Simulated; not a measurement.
# Nb$_{2}$AlC: experiment and calculation

**Experimental background.**

“Nickel-adsorbed two-dimensional Nb2C MXene for enhanced energy storage applications”, 2022, pmc:8981252 reports, for a powder of Nb2AlC: lattice constant c 13.83 Å.

How close the calculation comes is told below.

Method: DFT PBEsol, scalar-relativistic, plane waves, PAW.

Settings: cutoff 420 eV, Γ-centred mesh 12×12×4 on the computed 8-atom cell, Gaussian smearing of 0.10 eV; no spin polarisation.

Relaxed structure, symmetry kept:

```
CELL_PARAMETERS angstrom
3.09041 0.00000 0.00000
-1.54521 2.67638 0.00000
0.00000 0.00000 13.85116
ATOMIC_POSITIONS crystal
Al 0.33333 0.66667 0.75000
Al 0.66667 0.33333 0.25000
Nb 0.33333 0.66667 0.08900
Nb 0.66667 0.33333 0.58900
Nb 0.66667 0.33333 0.91100
Nb 0.33333 0.66667 0.41100
C 0.00000 0.00000 0.00000
C 0.00000 0.00000 0.50000
```

```
Space group                                                       : P6_3/mmc (No. 194)
Volume per atom                                                   : 14.32 Å³
Formation energy from the elements' standard states (uncorrected) : -0.581 eV/atom
Kohn–Sham band gap                                                : none (metal)
Density of states at the Fermi level                              : 3.54 states/eV per cell
Löwdin character within 0.5 eV of the Fermi level                 : Nb 4d 84 %, Al 3p 7 %
Bulk modulus                                                      : 186 GPa
Its pressure derivative                                           : 4.5
Bader charges (e)                                                 : Al (2 in the cell) -0.15, Nb (4 in the cell) 0.93, C (2 in the cell) -1.72
```

Measured lattice constant c of Nb2AlC: 13.83 Å (powder; the paper above). This calculation gives 13.851 Å (+0.2 %). The calculation is for 0 K without zero-point motion.

Timing: 9 of the runs behind this took 0.39 to 54 s of wall time each (median 27 s), on 2 to 4 threads of AMD EPYC 7R43 (Zen 3) or Arm Neoverse V2 (where recorded). Of these: PBEsol fixed-volume relaxation (4 runs), 26 to 29 s each on 2 threads; PBEsol cell relaxation, 45 s on 2 threads; PBEsol single point, 54 s on 2 threads. Each time covers all that its run computed. Some hosts were shared, so the times are rough. The program was a development build.
